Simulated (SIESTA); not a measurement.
**Cu3N under changes of volume**

One of the cells (14.070 Å³/atom); the others are scaled copies at fixed shape and fractional positions:

```xyz
4
Lattice="3.8322 0.0000 0.0000 0.0000 3.8322 0.0000 0.0000 0.0000 3.8322" Properties=species:S:1:pos:R:3 pbc="T T T"
Cu    0.0000    0.0000    1.9161
Cu    0.0000    1.9161    0.0000
Cu    1.9161    0.0000    0.0000
N     0.0000    0.0000    0.0000
```

- Program: SIESTA 5.4.2
- Functional: PBE
- Potentials or basis: PseudoDojo 0.4 standard (PBE files)
- Basis: DZP (energy shift 0.003 Ry; two zetas on semicore shells)
- Grid cutoff: 800 Ry
- Energy shift: 0.003 Ry
- k mesh: 7 × 7 × 7
- Occupations: fermi-dirac, width 0.05 eV
- Spin: no spin polarisation

| volume (Å³/atom) | energy over the lowest point (meV/atom) | pressure (GPa) | gap on the mesh (eV) |
| --- | --- | --- | --- |
| 12.966 | 42.38 | 12.4 | 0.99 |
| 13.242 | ? | ? | ? |
| 13.518 | 11.25 | 6.0 | 1.04 |
| 14.070 | 0.00 | 0.8 | 1.09 |
| 14.346 | 0.53 | -1.4 | 1.11 |
| 14.622 | 4.69 | -3.4 | 1.04 |

Task: What does the run at 13.242 Å³/atom give?

Result: Energy over the lowest point 24.02 meV/atom; pressure 9.0 GPa; gap on the mesh 1.01 eV.

Worked out: A Birch-Murnaghan fit of order 3 (a polynomial in V^(-2/3)) to the other rows has its minimum at 14.17 Å³/atom with B0 = V·E''(V) = 114 GPa and B' = 4.6. It gives 24.06 meV/atom at 13.242 Å³/atom, against the run's 24.02, and -dE/dV = 9.0 GPa, against 9.0. The gap follows no smooth curve through the other rows.

Energies are extrapolated to zero smearing.

Caveats: short orbitals over semicore shells can move pressures by several GPa; an odd mesh through Γ misses points on the zone boundary, where band edges often lie; the basis of atomic orbitals isn't converged, which shifts pressures, moduli and gaps.

Time and hardware: 6 timed runs behind this (PBE single point; inputs of 4 atoms) took 41 to 51 s of wall time each (median 44 s), on one thread of Intel Xeon 6975P-C (Granite Rapids). Launch command of the longest: `siesta Cu3N.fdf > Cu3N.out 2>&1`. The hosts were shared with other jobs.
